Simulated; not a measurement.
# Relaxing Ba₂ZnBi₂

Level of theory: DFT PBE, scalar-relativistic, plane waves, PAW. Cutoff 420 eV, Γ-centred k mesh, Gaussian smearing, no spin polarisation in the final step.

The start is a database structure of Ba₂ZnBi₂, space group Ibam (No. 72).

```
Ba Zn Bi
1.0
    -3.64000    7.16250    3.54450
     3.64000   -7.16250    3.54450
     3.64000    7.16250   -3.54450
Ba Zn Bi
4 2 4
Direct
  0.63587 0.70673 0.34260
  0.36413 0.29327 0.65740
  0.13587 0.79327 0.92914
  0.86413 0.20673 0.07086
  0.25000 0.75000 0.50000
  0.75000 0.25000 0.50000
  0.88627 0.71129 0.59756
  0.11373 0.28871 0.40244
  0.38627 0.78871 0.17498
  0.61373 0.21129 0.82502
```

Steps on the 8×8×8 mesh (10 atoms). 3 of 4 steps are shown, and the free energy counts from the last. Trial steps that were taken back and renewals of the plane-wave basis can be among the rows.

```json
{"step": "1", "ΔF (meV/atom)": "6.4", "V (Å³/atom)": "36.96", "P (GPa)": "1.30", "largest force component (eV/Å)": "0.045"}
{"step": "2", "ΔF (meV/atom)": "0.3", "V (Å³/atom)": "38.64", "P (GPa)": "-0.02", "largest force component (eV/Å)": "0.038"}
{"step": "4", "ΔF (meV/atom)": "0.0", "V (Å³/atom)": "38.56", "P (GPa)": "0.00", "largest force component (eV/Å)": "0.007"}
```

A final relaxation ran on a 8×8×8 mesh. The relaxed crystal, Ibam (No. 72):

Space group Ibam (No. 72). a = 7.383 Å, b = 14.530 Å, c = 7.189 Å, α = 90.00°, β = 90.00°, γ = 90.00°
```tsv
atom	site	symmetry	x	y	z
Ba	8j	..m	0.7092	0.6342	0.0000
Zn	4b	222	0.5000	0.0000	0.2500
Bi	8j	..m	0.7097	0.8863	0.0000
```

```
Volume per atom          : 38.56 Å³
Density                  : 6.53 g/cm³
Energy over the elements : -0.774 eV/atom
Gap on the 8×8×8 mesh    : 0.15 eV
```

Energies over the elements count from the elements' standard structures at the same level, with no empirical corrections.

The final run used a 8×8×8 mesh on its 10-atom cell and 0.01 eV smearing. Spin–orbit coupling is left out.

Symmetry constrained the relaxation, so the result can be a saddle point.

Cost: 2 runs of about 11 core-minutes in all, on Oxide Virtual Turin-like Processor (Zen 5) (shared hosts).